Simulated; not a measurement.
Settings compared: TiPbO₃

Input:

```yaml
crystal:
  lattice:
    - [3.94047337, 0.0, 3.94047337]
    - [0.0, 3.94047337, 0.0]
    - [3.94047337, 0.0, -3.94047337]
  atoms:
    - { symbol: Pb, position: [0.0, 0.0, 0.0] }
    - { symbol: Pb, position: [0.5, 0.0, 0.5] }
    - { symbol: Ti, position: [0.0, 0.5, 0.5] }
    - { symbol: Ti, position: [0.5, 0.5, 0.0] }
    - { symbol: O, position: [0.25, 0.5, 0.75] }
    - { symbol: O, position: [0.75, 0.5, 0.25] }
    - { symbol: O, position: [0.0, 0.0, 0.5] }
    - { symbol: O, position: [0.5, 0.0, 0.0] }
    - { symbol: O, position: [0.25, 0.5, 0.25] }
    - { symbol: O, position: [0.75, 0.5, 0.75] }
  symmetry: { tolerance: 0.0003 }
kpoints:
  mp_grid: { grid: [3, 5, 3], shift: [0, 0, 0] }
magnetization:
  spin_polarized: false
scf:
  occupations: { method: fermi_dirac }
hamiltonian:
  pseudopotentials: { kind: paw }
  xc: r2scan
  hubbard:
    projectors: all-electron-ortho-atomic
    sites: [{ species: Ti, l: d, u: 6.24, j: 0.48 }]
basis:
  ecutwfc: 500
output:
  forces: true
  stress: true
  eigenvalues: true
  write_density: true
  write_potential: true
  elf: true
  volumetric_format: npy
```

Run with:

```bash
dft run input.yaml --threads 1 --pin off --max-ram 2560MiB --backend cpu --events-out ev --progress --plain --runs-dir out
```

Origin of the cell: a database entry, scaled a little.

The smearing width isn't typed, so it takes its default of 0.1 eV.

Output of this run (shortened):

```
Pb: projections on atomic orbitals take those of the free atom [Xe 4f14] 5d10 6s2 6p2, of charge +0.00 (hamiltonian.pseudopotentials.projection_atoms); the dataset's partial waves leave at mo […]
Ti: projections on atomic orbitals take those of the free atom [Ne] 3s2 3p6 3d2 4s2, of charge +0.00 (hamiltonian.pseudopotentials.projection_atoms); the dataset's partial waves leave at most […]
O: projections on atomic orbitals take those of the free atom [He] 2s2 2p4, of charge +0.00 (hamiltonian.pseudopotentials.projection_atoms); the dataset's partial waves leave at most 1.9e-8 o […]
Pseudopotentials: kind: paw
Pseudopotential: Pb, paw, valence charge 14, recommended cutoff 500 eV (meta_gga), Pb.paw
Pseudopotential: Ti, paw, valence charge 12, recommended cutoff 500 eV (meta_gga), Ti.paw
Pseudopotential: O, paw, valence charge 6, recommended cutoff 500 eV (meta_gga), O.paw
Functional definition: r2SCAN
  exchange = r2scan_x(k0 = k0, k1 = k1, a1 = a1)
  correlation = r2scan_c
Crystal: 10 atoms, lattice volume = 122.370 Å³
[… 14 lines left out …]
Initial density: superposition of atomic densities (chi_scale 0.1, normalization cell, long waves of neutral atoms under a Hubbard term (reshape's long-wave potential 0.00 eV rms, cloud 2.26 Å wide))
Functional: x = r2scan, c = r2scan; τ floored in thin density (d = 2e-4 eV/Å³)
SCF iter   1: F=—  HF=-32263.532186 eV  Δρ=9.08e-2  dr2=1.15e1  dr2_τ=1.46e0
SCF iter   2: F=—  HF=-32262.045620 eV  Δρ=4.25e-2  dr2=1.42e0  dr2_τ=4.85e-1  defer=16
SCF iter   3: F=—  HF=-32262.152965 eV  Δρ=2.20e-2  dr2=5.24e-1  dr2_τ=2.66e-2  defer=1
SCF iter   4: F=—  HF=-32262.209483 eV  Δρ=3.24e-3  dr2=1.06e-2  dr2_τ=1.43e-3  defer=1
SCF iter   5: F=—  HF=-32262.211054 eV  Δρ=9.17e-4  dr2=5.49e-4  dr2_τ=9.07e-5  defer=3
SCF iter   6: F=—  HF=-32262.211505 eV  Δρ=2.14e-4  dr2=5.07e-5  dr2_τ=5.37e-6  defer=3
SCF iter   7: F=—  HF=-32262.211499 eV  Δρ=5.87e-5  dr2=3.33e-6  dr2_τ=4.32e-7  defer=3
SCF iter   8: F=—  HF=-32262.211500 eV  Δρ=5.24e-5  dr2=2.75e-6  dr2_τ=3.58e-7  defer=3
SCF iter   9: F=-32262.211500 eV  HF=-32262.211500 eV  Δρ=6.64e-6  dr2=4.51e-8  dr2_τ=3.55e-9
SCF 1 converged in 9 iterations: F = -32262.211500 eV  dr2 = 4.51e-8
SCF converged after 9 iterations
Free energy (F): -32262.211500 eV
Harris-Foulkes:  -32262.211500 eV  (|F-HF|=1.22e-8)
Internal energy: -32262.211500 eV  (E = F + TS)
E sigma→0 (E₀):  -32262.211500 eV
Entropy (-TS):   -0.000000 eV (-0.000 meV/atom)
Fermi energy:    12.042751 eV
--- Per-component energies (eV) ---
  E_band       = -388.322805
  E_kinetic    = 2175.767551
  E_local      = -5091.956027  (includes V_loc(G=0)·N_el)
  E_nonlocal   = 984.250072
  E_hartree    = 1948.182738
  E_xc         = -1052.681974
  E_vxc        = -1201.424990  (∫ρ·V_xc dr)
  E_hubbard    = 8.806508  (on-site DFT+U / exact-exchange correction)
  E_vhub       = 6.271010  (the Hubbard potential's part of the band-sum identity)
  E_paw        = -23922.050834  (= ΣΔE_a)
  E_vpaw       = -1237.192504  (= ΣTr[D̂ρ^β])
  E_aug_tail   = 0.006488  (compensation charges beyond the density's cutoff)
  E_vtau       = 79.592845  (kinetic-family band-sum trace: ∫τ·v_τ [+ j·A + Jᵃ·Aᵃ] dr)
  E_ewald      = -7313.768466
  E_core_change = 1.232445  (= ΣΔE_core)
  E_smearing   = -0.000000  (= −TS)
  Σ components = -32262.211500   (vs F -32262.211500, Δ=0.00e0)
[… 10 lines left out …]
  atom   7  O      0.000000    -0.000000    -0.000000
  atom   8  O      0.000000    -0.000000     0.000000
  atom   9  O      0.000000     0.000000     0.000000
  atom  10  O      0.000000     0.000000     0.000000
  max |Σ_I F_I| component: 0.0 eV/Å
--- Stress (GPa, compression-positive) ---
        1.399706       0.000000       0.000000
        0.000000       1.591962       0.000000
        0.000000       0.000000       1.399706
  P = ⅓ Tr σ = 1.4638 GPa (14.638 kbar)
Occupation matrices written to <dir>
```

The same input was run again with these changes:

1. `scf.eigensolver.kind` default → davidson; `basis.precision` default → f64; `basis.ecutwfc` 500 → "500 eV"
2. `scf.algorithm` default → density_mixing; `basis.xc_grid` default → 3
3. `scf.eigensolver.kind` default → davidson; `basis.precision` default → f64; `scf.occupations.method` fermi_dirac → tetrahedron; `total_charge` default → -1
4. `kpoints.mp_grid.grid` [3, 5, 3] → [0, 5, 3]; `scf.max_iter` default → 50

```
 run                end  SCF iterations  P (GPa)  max force component (eV/Å)  moment (μB)  ΔE(σ→0) (meV/atom)
base          converged               9     1.46                       0.000            –                   0
   1          converged              11     1.46                       0.000            –                0.00
   2          converged               9     1.46                       0.000            –                0.00
   3  SCF not converged             100        –                           –            –                   –
   4      input refused               0        –                           –            –                   –
```

Energies are compared only where functional, datasets, charge and starting cell are the same.

Caveats of the base run: no spin-orbit coupling, though heavy elements are present.

The base run took 19 s on 1 thread of Arm Neoverse V1, with other jobs on the host, peak memory 0.73 GiB, from the program's own first density.
